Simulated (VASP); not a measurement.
Runs of VASP 6.6.1 on ZrGeTe. Symmetry: P4/nmm, No. 129, tetragonal system. Conventional cell: a = 3.842 Å, b = 3.842 Å, c = 8.577 Å, α = 90.00°, β = 90.00°, γ = 90.00°. Zr (site symmetry 4mm) has 4 Ge at 2.87 Å and 5 Te at 2.94 to 3.19 Å as nearest neighbours. Ge (site symmetry -4m2) is surrounded by 4 Ge at 2.72 Å and 4 Zr at 2.87 Å. Around Te (site symmetry 4mm) lie 5 Zr at 2.94 to 3.19 Å. 

```csv
task,level,potentials or basis,spin,cell,k mesh,cutoff (eV),k mesh for the DOS,occupations for the DOS,pressure (GPa),largest force (eV/Å)
band structure,LDA,"VASP PAW LDA potentials, release 64 (Zr_sv, Ge_d, Te)",off,"P4/nmm, 21.1 Å³/atom",10 × 10 × 6,520,-,-,-2.2,(a)
relaxation of cell and atoms,PBEsol,"VASP PAW PBE potentials, release 64 (Zr_sv, Ge_d, Te)",off,relaxed,10 × 10 × 6,600,-,-,0.0,-
band structure,PBE,"VASP PAW PBE potentials, release 64 (Zr_sv, Ge_d, Te)",off,"P4/nmm, 21.1 Å³/atom",10 × 10 × 6,520,-,-,4.2,0.02
band structure,PBE,"VASP PAW PBE potentials, release 64 (Zr_sv, Ge_d, Te)","SOC, no magnetisation","P4/nmm, 21.1 Å³/atom",6 × 6 × 4,520,-,-,4.2,0.02
```

Alike in all rows: smearing methfessel-paxton 0.1 eV.

Problem. Fill in the values left out.

Solution. (a) 0.07.

Caveats: the PAW data sets were made with another functional, which shifts forces and pressure a little (some runs).

Wall times with 6 atoms in the input: LDA band structure, 5.2 min; PBE band structure, 5.3 min; PBEsol cell relaxation, 6.8 min; PBE band structure with spin-orbit coupling, 20 min. They ran on 2 MPI ranks of AMD EPYC 9R45 (Zen 5). Launch command of the longest: `mpirun -np 2 vasp_ncl > vasp.out`. This isn't a like-for-like benchmark. The hosts were shared with other jobs.
